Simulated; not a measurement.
Al4Ga4P7: nudged elastic band, vacancy jump

These are results of DFT PBE, scalar-relativistic, plane waves, PAW, not measurements. Settings: plane waves to 420 eV, k-mesh 4×4×4 (Γ-centred), Gaussian smearing 0.05 eV. No spin polarisation.

3 inner image(s), climbing immediate, force tolerance 0.05 eV/Å, at most 60 iterations, fixed cell.

The run took 38 min on 4 threads of Arm Neoverse V1, with other jobs on the host, peak memory 2.9 GiB.

Command:
```bash
dft run input.yaml --threads 4 --pin off --max-ram 9216MiB --backend cpu --events-out ev --progress --plain --runs-dir out
```

Input:
```yaml
crystal:
  lattice:
    - [3.8960751457, 3.8960751457, 5.5019999399]
    - [3.8960751457, -3.8960751457, -5.5019999399]
    - [-3.8960751457, 3.8960751457, -5.5019999399]
  atoms:
    - { symbol: Al, position: [0.4915345434, 0.4877405544, 0.4962060109] }
    - { symbol: Al, position: [0.4962130123, -0.0003675552, 0.0034194326] }
    - { symbol: Al, position: [0.0084654566, 0.0046714675, 0.4962060109] }
    - { symbol: Al, position: [0.0037869877, 0.5072064203, 0.0034194326] }
    - { symbol: Ga, position: [-0.0031560406, 0.5030756042, 0.4999195635] }
    - { symbol: Ga, position: [-0.0209799786, -0.0092666096, -0.0302465881] }
    - { symbol: Ga, position: [0.5209799786, -0.0092666096, 0.511713369] }
    - { symbol: Ga, position: [0.5031560406, 0.5030756042, 0.0062316448] }
    - { symbol: P, position: [0.75, 0.37514657, 0.12514657] }
    - { symbol: P, position: [0.25, 0.3788609702, 0.6288609702] }
    - { symbol: P, position: [0.25, 0.8798677359, 0.1298677359] }
    - { symbol: P, position: [0.2463277743, 0.3748697326, 0.1238751039] }
    - { symbol: P, position: [0.2536722257, 0.8775473296, 0.6285419583] }
    - { symbol: P, position: [0.7490053713, 0.8775473296, 0.1238751039] }
    - { symbol: P, position: [0.7509946287, 0.3748697326, 0.6285419583] }
basis:
  ecutwfc: 420
kpoints:
  mp_grid: { grid: [4, 4, 4] }
hamiltonian:
  xc: pbe
scf:
  occupations: { method: gaussian, width: 0.05 }
output:
  forces: true
neb:
  images: 3
  f_tol: 0.05
  max_iterations: 60
  order_check: false
  final_atoms:
    - { symbol: Al, position: [0.5084689688, 0.5037951517, 0.5122641205] }
    - { symbol: Al, position: [0.5037865007, -0.0034193003, 0.0003672004] }
    - { symbol: Al, position: [-0.0037865007, -0.0034193003, 0.492794199] }
    - { symbol: Al, position: [-0.0084689688, 0.5037951517, -0.0046738172] }
    - { symbol: Ga, position: [0.0031565634, 0.5000799892, 0.4969234257] }
    - { symbol: Ga, position: [0.0209811451, 0.0302482207, 0.0092670756] }
    - { symbol: Ga, position: [0.4968434366, -0.0062331377, 0.4969234257] }
    - { symbol: Ga, position: [0.4790188549, 0.4882859305, 0.0092670756] }
    - { symbol: P, position: [0.7463271203, 0.3714577003, 0.122452242] }
    - { symbol: P, position: [0.2490054583, 0.3714577003, 0.62513058] }
    - { symbol: P, position: [0.2509945417, 0.8761251217, 0.122452242] }
    - { symbol: P, position: [0.7536728797, 0.8761251217, 0.62513058] }
    - { symbol: P, position: [0.25, 0.8748530803, 0.6248530803] }
    - { symbol: P, position: [0.75, 0.8701322277, 0.1201322277] }
    - { symbol: P, position: [0.75, 0.371138066, 0.621138066] }
  climbing: immediate
```

Output (its end):
```
...
preconditioner: auto → Kerker (q_TF=auto, 2.228 Å⁻¹)  [metal: Δε(μ)=0.021 eV  Ē_g=11.968 eV  σ=0.050 eV  W_gap=0.23  n_scr=58 (ndim 8)  ℏωp=20.2 eV  f_vac=0.000  D(μ)=2.52/eV (n_scr^D=14)]
SCF iter   2: F=—  HF=-22576.494839 eV  |F-HF|=—  |Δ(HF+E_count)|=   1.03e-3  Δρ=1.39e-3  dr2=3.39e-3  ethr=9.77e-6  ⟨swp⟩=1.0  Hψ=2341  notcnv=0
SCF iter   3: F=—  HF=-22576.494687 eV  |F-HF|=—  |Δ(HF+E_count)|=   1.52e-4  Δρ=1.82e-4  dr2=1.47e-4  ethr=3.43e-6  ⟨swp⟩=2.2  Hψ=3745  notcnv=0
SCF iter   4: F=—  HF=-22576.494705 eV  |F-HF|=—  |Δ(HF+E_count)|=   1.75e-5  Δρ=1.07e-4  dr2=4.14e-5  ethr=1.48e-7  ⟨swp⟩=2.0  Hψ=3947  notcnv=0
SCF iter   5: F=—  HF=-22576.494648 eV  |F-HF|=—  |Δ(HF+E_count)|=   5.67e-5  Δρ=3.40e-5  dr2=1.39e-5  ethr=4.19e-8  ⟨swp⟩=2.0  Hψ=4086  notcnv=0
SCF iter   6: F=—  HF=-22576.494648 eV  |F-HF|=—  |Δ(HF+E_count)|=   6.02e-7  Δρ=1.40e-5  dr2=1.81e-6  ethr=1.41e-8  ⟨swp⟩=2.1  Hψ=3205  notcnv=0
SCF iter   7: F=—  HF=-22576.494649 eV  |F-HF|=—  |Δ(HF+E_count)|=   4.59e-8  Δρ=4.51e-6  dr2=1.96e-7  ethr=1.83e-9  ⟨swp⟩=2.1  Hψ=3071  notcnv=0
SCF iter   8: F=-22576.494649 eV  HF=-22576.494649 eV  |F-HF|=3.12e-8  |Δ(HF+E_count)|=   2.78e-8  Δρ=2.38e-6  dr2=2.10e-8  ethr=1.01e-10  ⟨swp⟩=5.0  Hψ=8178  notcnv=0
SCF 75 converged in 8 iterations: F = -22576.494649 eV  dr2 = 2.10e-8
NEB iter  25: max|band force component| = 9.452e-2 eV/Å  barrier→ = 1.3791 eV  barrier← = 1.3791 eV  CI = image 2  Δτ_max = 0.0990 Å  (25 SCF iters)
```

The run was cut off at its time limit.

Last band, not converged:

| image | s (Å) | ΔE (eV) |
| --- | --- | --- |
| 0 | 0.000 | 0.000 |
| 1 | 1.609 | 1.131 |
| 2 | 3.218 | 1.379 |
| 3 | 4.377 | 0.527 |
| 4 | 5.536 | 0.000 |

Highest image over the start 1.379 eV, over the end 1.379 eV. The order of the saddle wasn't checked, and a path that keeps a symmetry can read too high.

By iteration:

| iteration | largest band force component (eV/Å) | highest image (eV) |
| --- | --- | --- |
| 1 | 37.261 | 15.953 |
| 2 | 16.152 | 6.869 |
| 3 | 10.955 | 4.751 |
| 4 | 5.630 | 2.932 |
| 5 | 3.859 | 2.382 |
| 6 | 1.225 | 1.992 |
| 7 | 1.081 | 1.882 |
| 8 | 0.785 | 1.798 |
| 9 | 0.454 | 1.711 |
| 10 | 0.238 | 1.701 |
| 11 | 0.079 | 1.689 |
| 12 | 0.050 | 1.686 |
| 13 | 0.176 | 1.676 |
| 14 | 0.116 | 1.676 |
| 15 | 0.149 | 1.667 |
| 16 | 0.218 | 1.640 |
| 17 | 0.230 | 1.571 |
| 18 | 0.231 | 1.510 |
| 19 | 0.184 | 1.507 |
| 20 | 0.257 | 1.493 |
| 21 | 0.225 | 1.463 |
| 22 | 0.325 | 1.423 |
| 23 | 0.244 | 1.399 |
| 24 | 0.131 | 1.377 |
| 25 | 0.095 | 1.379 |

Images of the last band (Å, true forces in eV/Å):

```xyz
15
Lattice="3.896 3.896 5.502 3.896 -3.896 -5.502 -3.896 3.896 -5.502" Properties=species:S:1:pos:R:3:forces:R:3 pbc="T T T" image=0 dE_eV=0.0000
Al    1.882    1.948   -2.709    0.003    0.000    0.000
Al    1.919    1.948    2.713   -0.006    0.000   -0.004
Al   -1.882    1.948   -2.709   -0.003    0.000    0.000
Al    1.978   -1.948   -2.789    0.006    0.000   -0.004
Ga    0.000   -0.025   -5.536    0.000    0.003    0.003
Ga    0.000   -0.163    0.102    0.000    0.001    0.002
Ga    0.000    4.060    0.102    0.000   -0.001    0.002
Ga    3.896    0.025   -0.034    0.000   -0.003    0.003
P     3.896    1.948    1.374    0.000    0.000   -0.001
P     0.000    1.948   -4.169    0.000    0.000   -0.002
P     3.896   -1.948   -4.180    0.000    0.000    0.002
P     1.938   -0.018   -1.389   -0.003    0.000    0.000
P     1.958    0.018   -6.891    0.003    0.000    0.000
P     5.855   -0.018   -1.389    0.003    0.000    0.000
P     1.938    3.914   -1.389   -0.003    0.000    0.000
15
Lattice="3.896 3.896 5.502 3.896 -3.896 -5.502 -3.896 3.896 -5.502" Properties=species:S:1:pos:R:3:forces:R:3 pbc="T T T" image=1 dE_eV=1.1306
Al    1.825    2.355   -2.941   -0.003   -0.030    0.001
Al    2.000    1.914    2.743    0.007    0.024   -0.004
Al   -2.010    1.831   -2.668    0.037   -0.016   -0.011
Al    2.094   -1.722   -2.894   -0.043    0.014   -0.037
Ga   -0.059    0.066   -5.491    0.028    0.023   -0.009
Ga   -0.369   -0.558    0.678    0.058    0.007   -0.043
Ga   -0.004    3.732   -0.069    0.018   -0.061   -0.055
Ga    3.944    0.127   -0.141   -0.017    0.039   -0.045
P     3.950    2.007    1.355   -0.030    0.028   -0.020
P    -0.185    2.090   -4.212   -0.009    0.033   -0.055
P     4.037   -2.140   -4.232   -0.003    0.009   -0.027
P     2.682    0.406   -2.111   -0.089   -0.145    0.287
P     1.884   -0.044   -6.886    0.026    0.048    0.004
P     6.054   -0.116   -1.297    0.031    0.012    0.008
P     1.916    4.176   -1.409   -0.009    0.016    0.008
15
Lattice="3.896 3.896 5.502 3.896 -3.896 -5.502 -3.896 3.896 -5.502" Properties=species:S:1:pos:R:3:forces:R:3 pbc="T T T" image=2 dE_eV=1.3791
Al    1.775    2.611   -3.057   -0.024   -0.059    0.025
Al    2.089    1.796    2.732    0.022   -0.006    0.014
Al   -2.189    1.775   -2.641    0.064    0.007    0.027
Al    2.254   -1.699   -2.817    0.004    0.045    0.004
Ga   -0.052    0.016   -5.460   -0.006    0.003    0.021
Ga   -0.650   -0.297    0.650    0.053   -0.022   -0.017
Ga   -0.085    3.836    0.055   -0.003   -0.033   -0.066
Ga    4.005   -0.033   -0.012   -0.058   -0.004   -0.065
P     4.075    1.958    1.398   -0.007    0.032    0.017
P    -0.262    1.959   -4.073    0.007   -0.011    0.003
P     4.129   -2.128   -4.242    0.020    0.044   -0.004
P     3.407    0.925   -3.273   -0.087   -0.011    0.101
P     1.874   -0.106   -6.862    0.007    0.014   -0.004
P     5.999   -0.191   -1.367   -0.004    0.002   -0.060
P     1.878    4.188   -1.293    0.012    0.000    0.006
15
Lattice="3.896 3.896 5.502 3.896 -3.896 -5.502 -3.896 3.896 -5.502" Properties=species:S:1:pos:R:3:forces:R:3 pbc="T T T" image=3 dE_eV=0.5271
Al    1.744    2.445   -2.938   -0.079   -0.258    0.201
Al    2.107    1.863    2.709   -0.012    0.033    0.034
Al   -2.012    1.825   -2.618    0.160    0.001    0.085
Al    2.117   -1.664   -2.635   -0.177   -0.021    0.193
Ga   -0.006   -0.032   -5.445    0.012   -0.070    0.066
Ga   -0.218   -0.281    0.340    0.401   -0.037   -0.252
Ga   -0.056    3.764    0.006   -0.011   -0.100   -0.006
Ga    3.716   -0.047   -0.211   -0.326   -0.037   -0.152
P     4.068    1.898    1.369   -0.031   -0.080    0.029
P    -0.179    1.962   -4.128    0.047   -0.019   -0.024
P     4.008   -2.078   -4.111   -0.155    0.033    0.196
P     3.706    1.570   -3.792    0.272    0.627   -0.495
P     1.914   -0.055   -6.875    0.004    0.029    0.025
P     5.909   -0.163   -1.315   -0.124    0.000    0.073
P     1.918    4.089   -1.301    0.018   -0.102    0.025
15
Lattice="3.896 3.896 5.502 3.896 -3.896 -5.502 -3.896 3.896 -5.502" Properties=species:S:1:pos:R:3:forces:R:3 pbc="T T T" image=4 dE_eV=0.0000
Al    1.948    2.014   -2.793    0.000   -0.003    0.000
Al    1.948    1.978    2.789    0.000    0.006    0.004
Al   -1.948    1.919   -2.713    0.000   -0.006    0.004
Al    1.948   -2.014   -2.793    0.000    0.003    0.000
Ga    0.025    0.000   -5.468   -0.003    0.000   -0.003
Ga    0.163    0.000   -0.102   -0.001    0.000   -0.002
Ga   -0.025    3.896    0.034    0.003    0.000   -0.003
Ga    3.733    0.000   -0.102    0.001    0.000   -0.002
P     3.878    1.938    1.389    0.000   -0.003    0.000
P    -0.018    1.958   -4.113    0.000    0.003    0.000
P     3.914   -1.958   -4.113    0.000   -0.003    0.000
P     3.914    1.958   -4.113    0.000    0.003    0.000
P     1.948    0.000   -6.876    0.000    0.000    0.001
P     5.844    0.000   -1.322    0.000    0.000   -0.002
P     1.948    3.896   -1.333    0.000    0.000    0.002
```